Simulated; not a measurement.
## NiBr₂: converged, but where?

We look at NiBr₂: an experimental structure (space group R-3m, primitive cell doubled), with 6 atoms per cell. Sizeable forces remain on the atoms, so the positions aren't those of the computed minimum. Source: COD entry 1010054; the sample's temperature and pressure aren't taken into account, and it need not be the stable phase.

The calculation used DFT, LDA+U, PAW, plane waves, scalar-relativistic.

```yaml
crystal:
  lattice:
    - [3.71500244, 2.14485766, 12.2]
    - [-1.85750122, 1.07242883, 6.1]
    - [0.0, -2.14485766, 6.1]
  atoms:
    - { symbol: Ni, position: [0.0, 0.0, 0.0], spin: 2.0 }
    - { symbol: Ni, position: [0.5, 0.0, 0.0], spin: 2.0 }
    - { symbol: Br, position: [0.1275, 0.255, 0.255] }
    - { symbol: Br, position: [0.6275, 0.255, 0.255] }
    - { symbol: Br, position: [0.3725, 0.745, 0.745] }
    - { symbol: Br, position: [0.8725, 0.745, 0.745] }
  symmetry: { detect: false, time_reversal: true }
magnetization:
  spin_polarized: true
hamiltonian:
  xc: lda
  pseudopotentials: { kind: paw }
  hubbard:
    sites:
      - { site: 0, l: d, u_eff: 4.2, starting_ns: [{ spin: up, occupation_matrix: s0up }, { spin: down, occupation_matrix: s0down }] }
      - { site: 1, l: d, u_eff: 4.2, starting_ns: [{ spin: up, occupation_matrix: s1up }, { spin: down, occupation_matrix: s1down }] }
    occupation_matrices:
      s0up:
        matrix:
          - [0.999999, 0.0, 0.0, 0.0, 0.0]
          - [0.0, 0.999999, 0.0, 0.0, 0.0]
          - [0.0, 0.0, 0.999999, 0.0, 0.0]
          - [0.0, 0.0, 0.0, 0.999999, 0.0]
          - [0.0, 0.0, 0.0, 0.0, 0.999999]
      s0down:
        matrix:
          - [0.999999, 0.0, 0.0, 0.0, 0.0]
          - [0.0, 1.0e-06, 0.0, 0.0, 0.0]
          - [0.0, 0.0, 0.999999, 0.0, 0.0]
          - [0.0, 0.0, 0.0, 0.999999, 0.0]
          - [0.0, 0.0, 0.0, 0.0, 0.999999]
      s1up:
        matrix:
          - [0.999999, 0.0, 0.0, 0.0, 0.0]
          - [0.0, 0.999999, 0.0, 0.0, 0.0]
          - [0.0, 0.0, 0.999999, 0.0, 0.0]
          - [0.0, 0.0, 0.0, 0.999999, 0.0]
          - [0.0, 0.0, 0.0, 0.0, 0.999999]
      s1down:
        matrix:
          - [0.999999, 0.0, 0.0, 0.0, 0.0]
          - [0.0, 1.0e-06, 0.0, 0.0, 0.0]
          - [0.0, 0.0, 0.999999, 0.0, 0.0]
          - [0.0, 0.0, 0.0, 1.0e-06, 0.0]
          - [0.0, 0.0, 0.0, 0.0, 0.999999]
basis:
  ecutwfc: 420
kpoints:
  mp_grid: { grid: [3, 6, 6] }
scf:
  occupations: { method: fermi_dirac, width: 0.1 }
  lower_state_search: "off"
  max_iter: 200
output:
  forces: true
  stress: true
```

Wall time and machine: 67 s on 2 threads of Arm Neoverse V2 (shared host), peak memory 0.76 GiB.

The end of the output:

```
SCF converged after 24 iterations
Magnetization: 3.9990 μB (33.9995 up, 30.0005 down)
Absolute magnetization: 4.0550 μB (∫|ρ↑−ρ↓|, with the PAW one-centre terms)
Spin contamination: 0.0052 ħ² per cell (⟨S²⟩ above its minimum at these occupations)
Per-site moments (μB) at R_I (Å): [(1.4876, 1.0641), (1.4875, 1.0641), (0.1867, 1.0641), (0.1867, 1.0641), (0.1867, 1.0641), (0.1867, 1.0641)]
Free energy (F): -22321.428072 eV
Harris-Foulkes:  -22321.428072 eV  (|F-HF|=1.70e-8)
Internal energy: -22321.427184 eV  (E = F + TS)
E sigma→0 (E₀):  -22321.427628 eV
Entropy (-TS):   -0.000888 eV (-0.148 meV/atom)
Fermi energy:    5.156210 eV
--- Specified on-site occupations, and those of the state reported ---
  electrons in the specified blocks: 17.0000 specified, 17.0279 found
  site 1 (l=d) ↓: largest change of an orbital's occupation 0.8383; electrons 3.0000 specified, 3.5288 found; spectral distance 0.3899
  site 0 (l=d) ↓: largest change of an orbital's occupation 0.7244; electrons 4.0000 specified, 3.5288 found; spectral distance 0.7752
  site 0 (l=d) ↑: largest change of an orbital's occupation 0.0035; electrons 5.0000 specified, 4.9852 found; spectral distance 0.0067
  site 1 (l=d) ↑: largest change of an orbital's occupation 0.0035; electrons 5.0000 specified, 4.9852 found; spectral distance 0.0067
--- Forces (eV/Å), atoms counted from 1 ---
  atom   1  Ni    -0.00000002    -0.00000005    -0.00000002
  atom   2  Ni     0.00000003     0.00000004     0.00000001
  atom   3  Br    -0.00001631    -0.00004986     0.64011742
  atom   4  Br     0.00001796     0.00002108     0.64020014
  atom   5  Br    -0.00001790    -0.00002110    -0.64020010
  atom   6  Br     0.00001633     0.00004984    -0.64011739
--- Stress (GPa, compression-positive) ---
       -5.800631       0.000003      -0.000001
        0.000004      -5.800562      -0.000015
        0.000001      -0.000051      -4.549146
  P = ⅓ Tr σ = -5.3834 GPa (-53.834 kbar)
```

A static U favours moments and orbital order; the result depends on U and need not be the measured state.

Site moments are taken inside atomic spheres and don't add up to the total.

Eigenvalues of the Hubbard occupation matrices: Ni1 up 1.00 1.00 1.00 1.00 1.00, down 0.28 0.28 0.99 0.99 0.99; Ni2 up 1.00 1.00 1.00 1.00 1.00, down 0.28 0.28 0.99 0.99 0.99.

Q: Has the SCF ended in the lowest solution? If not, by how much is it too high?

A: None of the other runs went lower. It is the lowest of 3 states reached by 17 converged runs, and the next lies 3.1 meV/atom higher (antiferromagnetic, site moments Ni1 1.49, Ni2 -1.49 μB, total 0.00 μB per cell, a gap of 1.47 eV on the k-mesh). The typed fillings weren't kept. That doesn't prove a ground state. States within about 5 meV/atom are too close for this mesh, smearing and search to settle their order. This multiple of the primitive cell fits some opposed orders; other multiples fit others. Only collinear orders within this cell were tried; the true ground state may need a larger cell.
